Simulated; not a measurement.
Input and command of a calculation (plane waves; scalar-relativistic PAW potentials unless the input names others):

```yaml
crystal:
  lattice:
    - [3.498183837, 0.0, 0.0]
    - [-1.7490919185, 3.0295160699, 0.0]
    - [0.0, 0.0, 4.8987767106]
  atoms:
    - { symbol: Sn, position: [0.0, 0.0, 0.0] }
    - { symbol: S, position: [0.6666666667, 0.3333333333, 0.2986831904] }
    - { symbol: S, position: [0.3333333333, 0.6666666667, 0.7013168096] }
basis:
  ecutwfc: 420
kpoints:
  mp_grid: { grid: [12, 12, 8] }
hamiltonian:
  xc: pbesol
  hubbard: { sites: [{ species: Sn, l: f, u_eff: 4.0 }] }
scf:
  occupations: { method: fermi_dirac, width: 0.15 }
  max_iter: 80
output:
  forces: true
  eigenvalues: true
  stress: true
```

```bash
dft run input.yaml --threads 1 --pin off --max-ram 3072MiB --backend cpu --events-out ev --progress --plain --runs-dir out
```

Problem. What is wrong with this input?

Solution. The program refuses it, because of a U on a shell that isn't there (hamiltonian.hubbard: not typed → {"sites": [{"species": "Sn", "l": "f", "u_eff": 4.0}]}). Without that key it is accepted.

Abridged log:
```
Error: inconsistent input (hamiltonian.hubbard.sites[].l, hamiltonian.hubbard.sites[].shell): the file of Sn doesn't list 4f, and it can't be added: PBE doesn't bind the shell 4f of the free atom, whose level lies at +1.05 eV. Type an atom or ion with it (hamiltonian.pseudopotentials.projection_atoms), take another file or name another shell
```